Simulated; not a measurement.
## Bands of ScCuO2

```yaml
crystal:
  lattice:
    - [1.60775, 0.92823, 5.69633]
    - [-1.60775, 0.92823, 5.69633]
    - [0.00000, -1.85647, 5.69633]
  atoms:
    - { symbol: Sc, position: [0.50000, 0.50000, 0.50000] }
    - { symbol: Cu, position: [0.00000, 0.00000, 0.00000] }
    - { symbol: O, position: [0.10520, 0.10520, 0.10520] }
    - { symbol: O, position: [0.89480, 0.89480, 0.89480] }
```

Atoms are numbered in the order listed.

The cell comes from COD entry 1539824, which wasn't checked; take it as a given geometry.

All numbers below come from an electronic-structure code, DFT, PBE, all-electron LAPW, scalar-relativistic.

Sampling and basis: a Γ-centred 12×12×12 k mesh, Fermi–Dirac smearing of 0.05 eV, basis error target 1 meV/atom, no spin polarisation.

Points in fractions of the reciprocal vectors of this cell: Γ (0, 0, 0), T (0.5, 0.5, 0.5), H2 (0.816, 0.184, 0.5), H0 (0.5, -0.184, 0.184), L (0.5, 0, 0), S0 (0.342, -0.342, 0), S2 (0.658, 0, 0.342), F (0.5, 0, 0.5). The path joins them by straight lines in the order Γ–T–H2–H0–L–Γ–S0–S2–F; legs that retrace an earlier one aren't tabulated. Energies are in eV from the top of the valence band.

**Question.** Metal or insulator at this level of theory?

**Answer.** An insulator or semiconductor: gap 2.10 eV, direct at L (0.5, 0, 0).

**Question.** Tabulate bands 24 to 30, counted from the lowest band of the run, along the path.

**Answer.** 
```tsv
k (1/Å)	point	band 24	band 25	band 26	band 27	band 28	band 29	band 30
0.00	Γ	-1.34	-1.34	-0.93	-0.93	2.55	3.23	3.23
0.14		-1.34	-1.34	-0.80	-0.80	2.75	3.22	3.22
0.28		-1.34	-1.34	-0.54	-0.54	3.21	3.21	3.24
0.41		-1.34	-1.34	-0.33	-0.33	3.20	3.20	3.69
0.55	T	-1.33	-1.33	-0.25	-0.25	3.20	3.20	3.66
0.86		-1.38	-1.26	-0.41	-0.34	3.02	3.38	3.78
1.17		-1.45	-0.94	-0.65	-0.51	2.68	3.39	3.83
1.48		-1.22	-0.80	-0.60	-0.26	2.90	3.25	4.15
1.79	H2	-1.21	-0.81	-0.60	-0.05	3.12	3.77	3.97
1.88		-1.23	-0.81	-0.60	-0.05	3.10	3.80	3.95
1.98		-1.23	-0.82	-0.59	-0.04	3.09	3.82	3.93
2.08		-1.23	-0.81	-0.60	-0.05	3.10	3.80	3.95
2.17	H0	-1.21	-0.81	-0.60	-0.05	3.12	3.77	3.97
2.35		-1.20	-0.74	-0.59	-0.03	2.91	3.83	3.91
2.53		-1.06	-0.64	-0.59	-0.01	2.55	3.76	4.04
2.71		-0.95	-0.59	-0.54	0.00	2.23	3.67	4.25
2.89	L	-0.90	-0.60	-0.50	0.00	2.10	3.62	4.36
3.18		-0.97	-0.70	-0.57	-0.55	2.56	3.77	4.10
3.46		-1.28	-1.12	-0.75	-0.73	2.96	3.33	3.88
3.75		-1.36	-1.27	-0.89	-0.87	2.77	3.17	3.44
4.04	Γ	-1.34	-1.34	-0.93	-0.93	2.55	3.23	3.23
4.37		-1.37	-1.24	-0.89	-0.86	2.82	3.19	3.46
4.70		-1.43	-0.93	-0.80	-0.69	3.33	3.35	3.56
5.04		-1.26	-0.74	-0.57	-0.31	3.05	3.63	3.78
5.37	S0	-1.23	-0.82	-0.59	-0.04	3.09	3.82	3.93
5.47		-1.24	-0.81	-0.59	-0.04	3.08	3.83	3.92
5.56		-1.24	-0.80	-0.60	-0.04	3.08	3.83	3.92
5.65		-1.24	-0.81	-0.59	-0.04	3.08	3.83	3.92
5.75	S2	-1.23	-0.82	-0.59	-0.04	3.09	3.82	3.93
5.90		-1.12	-0.88	-0.64	-0.07	3.20	3.73	4.07
6.05		-1.01	-0.94	-0.70	-0.11	3.09	3.82	3.94
6.21		-0.98	-0.93	-0.75	-0.13	2.93	3.65	3.94
6.36	F	-1.00	-0.90	-0.76	-0.14	2.86	3.55	3.99
```

The run behind this (4 atoms in its input) took 4.6 min on one thread (processor not recorded). The program was a development build.
